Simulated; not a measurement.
# A single-point run on Ag3Sb

Aim: for Ag3Sb, a database structure at a slightly changed volume, find gap or metal, charges, bonding, and the stress on the cell. The atoms and the cell stay fixed.

Method: DFT, r2SCAN, no spin polarisation, plane waves, PAW.

## Step 1: Geometry

Symmetry: Pmm2, No. 25, orthorhombic system. Conventional cell: a = 2.980 Å, b = 4.814 Å, c = 5.216 Å, α = 90.00°, β = 90.00°, γ = 90.00°. Sb (site symmetry mm2) has 10 Ag at 2.97 to 3.02 Å and 2 Sb at 2.98 Å as nearest neighbours. Ag (site symmetry mm2) has 8 Ag at 2.91 to 3.09 Å and 4 Sb at 2.97 Å as nearest neighbours. Ag (site symmetry mm2) is surrounded by 8 Ag at 2.94 to 2.98 Å and 4 Sb at 3.00 Å. Ag (site symmetry mm2) has 10 Ag at 2.91 to 3.09 Å and 2 Sb at 3.02 Å as nearest neighbours.

Coordinates:

```
CELL_PARAMETERS angstrom
4.81428 0.00000 0.00000
0.00000 2.97980 0.00000
0.00000 0.00000 5.21639
ATOMIC_POSITIONS crystal
Sb 0.00000 0.00000 0.00000
Ag 0.50000 0.50000 0.17000
Ag 0.00000 0.50000 0.50000
Ag 0.50000 0.00000 0.65000
```

It is a restart: the density comes from an earlier run on this cell.

## Step 2: The run

File input.yaml:

```yaml
crystal:
  lattice:
    - [4.814284, 0.0, 0.0]
    - [0.0, 2.979795, 0.0]
    - [0.0, 0.0, 5.216392]
  atoms:
    - { symbol: Sb, position: [0.0, 0.0, 0.0] }
    - { symbol: Ag, position: [0.5, 0.5, 0.17] }
    - { symbol: Ag, position: [0.0, 0.5, 0.5] }
    - { symbol: Ag, position: [0.5, 0.0, 0.65] }
  symmetry: { tolerance: 0.0003 }
kpoints:
  mp_grid: { grid: [7, 11, 7], shift: [0, 0, 0] }
  band_path:
    path:
      - [0.0, 0.0, 0.0]
      - [0.0, 0.5, 0.0]
      - [0.5, 0.5, 0.0]
      - [0.5, 0.0, 0.0]
      - [0.0, 0.0, 0.0]
      - [0.0, 0.0, -0.5]
      - [0.0, 0.5, -0.5]
      - [0.5, 0.5, -0.5]
      - [0.5, 0.0, -0.5]
      - [0.0, 0.0, -0.5]
      - [0.0, 0.5, 0.0]
    npoints: 6
magnetization:
  spin_polarized: false
scf:
  occupations: { method: fermi_dirac }
  lower_state_search: "off"
  max_iter: 200
hamiltonian:
  pseudopotentials: { kind: paw }
  xc: r2scan
basis:
  ecutwfc: 500
  fft_grid_basis: typed
output:
  forces: true
  stress: true
  eigenvalues: true
  bader: true
  populations: true
  elf: true
  write_potential: true
  volumetric_format: npy
  dos:
    e_range: [-12, 8]
    de: 0.05
    projected: { site_lists: { Ag: [Ag], Sb: [Sb] } }
checkpoint:
  read: saved_state
```

The log of the run (excerpt; [...] marks lines left out):

```text
Warning: RAYON_NUM_THREADS=1 ignored (pool sized by the plan → 1); use --threads N
[...]
Pseudopotentials: kind: paw
Pseudopotential: Sb, paw, valence charge 15, recommended cutoff 500 eV (meta_gga), Sb.paw
Pseudopotential: Ag, paw, valence charge 19, recommended cutoff 500 eV (meta_gga), Ag.paw
Functional definition: r2SCAN
[...]
Crystal: 4 atoms, lattice volume = 74.832 Å³
Basis set: ecut = 500 eV, 1889 PW (Γ), exchange–correlation on 144×96×160 points (64 copies of the dense FFT grid, shifted against one another)
Bands: 44, of which v1, the nominal top of the filled ones, is band 36 counted from 1 (35 counted from 0)
Symmetry: 4 space group operations
Space group: Pmm2 (ITA 25), of the structure as read, at distance tolerance 1.3e-3 Å
k-points: 96 of 539 (time reversal used)
[...]
SCF iter   1: F=-29310.392715 eV  HF=-29310.399031 eV  |F-HF|=6.32e-3  |Δ(HF+E_count)|=         —  Δρ=2.25e-3  dr2=1.15e-2  dr2_τ=1.01e-3  ethr=1.61e-5  ⟨swp⟩=2.0  Hψ=23555  notcnv=0
[...]
SCF iter   7: F=-29310.399206 eV  HF=-29310.399206 eV  |F-HF|=2.25e-8  |Δ(HF+E_count)|=   2.54e-8  Δρ=9.37e-6  dr2=6.62e-8  dr2_τ=8.75e-9  ethr=1.39e-10  ⟨swp⟩=9.6  Hψ=28759  notcnv=0
[...]
NSCF: frozen V_eff on 61 k-points
SCF converged after 7 iterations
Free energy (F): -29310.399206 eV
[...]
E sigma→0 (E₀):  -29310.380694 eV
Entropy (-TS):   -0.037026 eV (-9.256 meV/atom)
Fermi energy:    16.525334 eV
[...]
--- Forces (eV/Å), atoms counted from 1 ---
  atom   1  Sb     0.00000000     0.00000000    -0.27944213
  atom   2  Ag     0.00000000     0.00000000     0.18183639
  atom   3  Ag     0.00000000     0.00000000     0.05152084
  atom   4  Ag     0.00000000     0.00000000     0.04605909
[...]
--- Stress (GPa, compression-positive) ---
        2.719236       0.000000       0.000000
        0.000000       9.176109       0.000000
        0.000000       0.000000       3.391949
  P = ⅓ Tr σ = 5.0958 GPa (50.958 kbar)
--- Band table (eV; the first three rows and the last of 96) ---
[...]
--- Löwdin populations: 4 sites ---
  site symbol       q [e]
     0     Sb     15.4821
     1     Ag     18.6449
     2     Ag     18.6439
     3     Ag     18.7982
  spilling = 0.005986 (of n_electrons = 72.000000)
--- Bader charges: 4 sites ---
  site symbol  charge [e]  shift [e]
     0     Sb      0.0394     0.0000
     1     Ag     -0.0041     0.0000
     2     Ag      0.0019     0.0000
     3     Ag     -0.0372     0.0000
  estimated error of the sums over rays = 4.0e-4 e
```

It took 2 min on 1 thread of an Arm CPU, shared host; peak memory 0.61 GiB.

## Step 3: How far from equilibrium

Sizes of the largest forces and where they point against the nearest neighbour:

```
atom  force (eV/Å)  nearest  distance (Å)             direction
 Sb1         0.279      Ag2          2.97  (others are as near)
 Ag2         0.182      Ag4          2.91  (others are as near)
 Ag3         0.052      Ag4          2.94  (others are as near)
 Ag4         0.046      Ag2          2.91  (others are as near)
```

Diagonalising the stress gives 2.72, 3.39, 9.18 GPa, so P = 5.10 GPa (positive in compression).

## Step 4: Bands along the path

From bands.tsv, levels at the corners of the path, in eV from the Fermi level:

```
point  band 35  band 36  band 37  band 38  band 39  band 40
    Γ    -3.25    -2.35     0.20     3.99     4.15     4.96
    X     0.94     1.10     1.38     1.48     2.78     3.72
    S    -1.64    -0.65     1.52     2.66     3.39     4.64
    Y    -3.49    -0.92    -0.54     2.27     5.75     6.81
    Γ    -3.25    -2.35     0.20     3.99     4.15     4.96
    Z    -1.52    -0.76     1.07     1.74     4.95     5.57
    U    -1.89    -0.54     1.30     2.77     4.16     4.30
    R    -2.17    -2.00     0.06     1.86     1.96     2.86
    T    -3.93    -3.87     4.86     5.89     5.93     6.26
    Z    -1.52    -0.76     1.07     1.74     4.95     5.57
    X     0.94     1.10     1.38     1.48     2.78     3.72
```

The same bands between the corners:

```
distance (1/Å)  band 37  band 38
          0.00     0.20     3.99
          0.35     0.65     1.62
          0.70    -0.33     1.90
          1.05     1.38     1.48
          1.27     1.10     1.79
          1.49     1.36     2.32
          1.71     1.52     2.66
          2.06     1.00     1.42
          2.41     0.05     2.22
          2.76    -0.54     2.27
          2.98     0.81     2.49
          3.20     1.36     2.63
          3.41     0.20     3.99
          3.61     0.30     3.11
          3.82     1.29     1.78
          4.02     1.07     1.74
          4.37     1.85     1.93
          4.72     1.02     1.72
          5.07     1.30     2.77
          5.29     0.20     2.99
          5.51    -0.22     2.15
          5.72     0.06     1.86
          6.07    -1.53     3.80
          6.43     2.44     5.14
          6.78     4.86     5.89
          6.99     3.56     4.79
          7.21     1.10     3.60
          7.43     1.07     1.74
          7.83     1.58     2.07
          8.24     0.27     2.28
          8.64     1.38     1.48
```

## Step 5: Total and projected density of states

States per cell by energy window, from dos.tsv and pdos.tsv (tetrahedra; eV from the Fermi level):

```
from    to  total  Ag s  Ag d  Sb p
-4.5  -4.0   4.51  0.07  4.28  0.09
-4.0  -3.5   2.25  0.07  2.02  0.10
-3.5  -3.0   1.07  0.13  0.59  0.29
-3.0  -2.5   0.68  0.11  0.27  0.23
-2.5  -2.0   0.64  0.10  0.19  0.27
-2.0  -1.5   0.63  0.14  0.16  0.25
-1.5  -1.0   0.58  0.16  0.11  0.22
-1.0  -0.5   0.67  0.17  0.10  0.28
-0.5   0.0   0.54  0.16  0.07  0.20
 0.0   0.5   0.48  0.15  0.05  0.18
 0.5   1.0   0.71  0.25  0.07  0.24
 1.0   1.5   0.60  0.19  0.05  0.23
 1.5   2.0   0.35  0.11  0.02  0.14
 2.0   2.5   0.68  0.29  0.04  0.15
 2.5   3.0   0.75  0.34  0.04  0.13
 3.0   3.5   0.79  0.33  0.03  0.13
```

## Step 6: How the electrons are shared

By element, from the tables in the log (a charge is positive for electrons lost): Löwdin charges also hold the electrons that the projection spills.

```
element  atoms  Bader charge (e)  Bader volume (Å³)  Löwdin charge (e)
     Sb      1             +0.04               21.7              -0.48
     Ag      3     -0.04 to 0.00       17.4 to 18.1     +0.20 to +0.36
```

The Löwdin projection spills 0.6 % of the electrons and depends on the orbitals chosen; where it disagrees with Bader's partition, neither is an observable.

## Step 7: Maps of the fields

Maps in the plane spanned by b and c at height 0.000 along a (axes of the input's cell), one cell: b runs left to right (9 points from zero), c bottom to top (16 points), 90° apart. These are the smooth PAW fields, not the true ones near the nuclei.

Valence density. Ten steps from '0' (0.14 e/Å³) to '9' (23.20 e/Å³), finer at the low end (step k begins (100^(k/10) - 1)/99 of the way up):
```
874100147
542100124
211000011
000000000
000122100
001466410
003788730
014799741
003788730
001466410
000122100
000000000
211000011
542100124
874100147
984211248
```

ELF. Ten even steps from '0' (0.00) to '9' (0.83):
```
003444430
234444443
445433454
553222235
322233222
212466421
124688642
124799742
124688642
112466421
321233212
543211234
444433444
234444443
003455430
002455420
```

Atoms within 0.2 Å of the plane, in fractions of b and c: Sb at (0.00, 0.00), Ag at (0.50, 0.50).

Along short contacts, where the density is least:

```
contact  length (Å)  minimum at (fraction)  density (e/Å³)   ELF
Ag2–Ag4       2.914                   0.50           0.205  0.16
Sb1–Ag2       2.967                   0.53           0.234  0.23
Sb1–Sb1       2.980                   0.50           0.277  0.42
```

```
fraction  Ag2–Ag4  Sb1–Ag2  Sb1–Sb1
     0.2     6.25     3.29     3.25
     0.3     1.27    0.772    0.767
     0.4    0.328    0.347    0.362
     0.5    0.205    0.235    0.277
     0.6     0.33    0.321    0.362
     0.7     1.27     1.15    0.767
     0.8     6.24     5.97     3.25
```

(Smooth valence density in e/Å³ at fractions of each contact.)

## Step 8: What came out

```
                                                 quantity                         value
                                            largest force             0.279 eV/Å on Sb1
                                                 pressure                       5.1 GPa
           formation energy (elements from separate runs)                  0.15 eV/atom
                                                character                         metal
density of states, mean within 0.25 eV of the Fermi level             1 per eV per cell
                                            Bader charges  Sb +0.04, Ag -0.04 to 0.00 e
```

It is a metal; within 0.25 eV of the Fermi level the density of states averages 1 per eV per cell, mostly Sb p (36 %) and Ag s (30 %). The atoms are not at rest: the largest force, 0.28 eV/Å, acts on Sb1. Bader's partition shows almost no charge transfer. Set against separate runs on the elements (Sb A7 rhombohedral, Ag fcc), it forms at 0.15 eV per atom, so at this geometry it is not bound against them.
